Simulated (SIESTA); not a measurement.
The system is BaMn2As2.

```
Ba As Mn
1.0
    -2.13184    2.13184    6.69049
     2.13184   -2.13184    6.69049
     2.13184    2.13184   -6.69049
Ba As Mn
1 2 2
Direct
  0.00000 0.00000 0.00000
  0.36192 0.36192 0.00000
  0.63808 0.63808 0.00000
  0.25000 0.75000 0.50000
  0.75000 0.25000 0.50000
```

The cell is a database's computed one.

Base run:

```yaml
Program: SIESTA 5.4.2
Functional: LDA
Potentials_or_basis: PseudoDojo 0.4 standard (LDA files)
Basis: DZP (energy shift 0.003 Ry; two zetas on semicore shells; d shell added on Ba)
Grid_cutoff: 800 Ry
Energy_shift: 0.003 Ry
k_mesh: 9 × 9 × 9
Occupations: fermi-dirac, width 0.05 eV
Spin: collinear spin, ferromagnetic start
Starting_moments: "[0.0, 0.0, 0.0, 4.0, 4.0] μB"
```

Its results: band gap on the k mesh none (metal or under the smearing width); pressure -9.4 GPa; net moment 7.52 μB per cell; site moments Ba +0.03; As -0.07; Mn +3.82 μB; largest force 0.975 eV/Å.

Problem. The run is repeated on the same cell with these changes: functional from LDA to PBEsol; potentials or basis from PseudoDojo 0.4 standard (LDA files) to PseudoDojo 0.4 standard (PBEsol files). What comes out?

Solution. Band gap on the k mesh none (metal or under the smearing width); pressure -6.2 GPa; net moment 7.95 μB per cell; site moments Ba +0.04; As -0.06; Mn +4.02 μB; largest force 0.609 eV/Å.

Caveats: this set's barium file shifts pressures by up to 1 GPa against other sets; short orbitals over semicore shells can move pressures by several GPa; spin-orbit coupling is left out, which moves the levels of the heavy elements; the basis of atomic orbitals isn't converged, which shifts pressures, moduli and gaps; only a ferromagnetic start was run, and an antiferromagnetic order may lie lower in energy.

Wall-clock times with 5 atoms in the input: PBEsol band structure, 8.7 min; LDA band structure, 9 min. They ran on one thread of Arm Neoverse V1. Launch command: `siesta BaMn2As2.fdf > BaMn2As2.out 2>&1`. The times give a sense of scale, and aren't a controlled comparison. The hosts were shared with other jobs, which can slow a run.
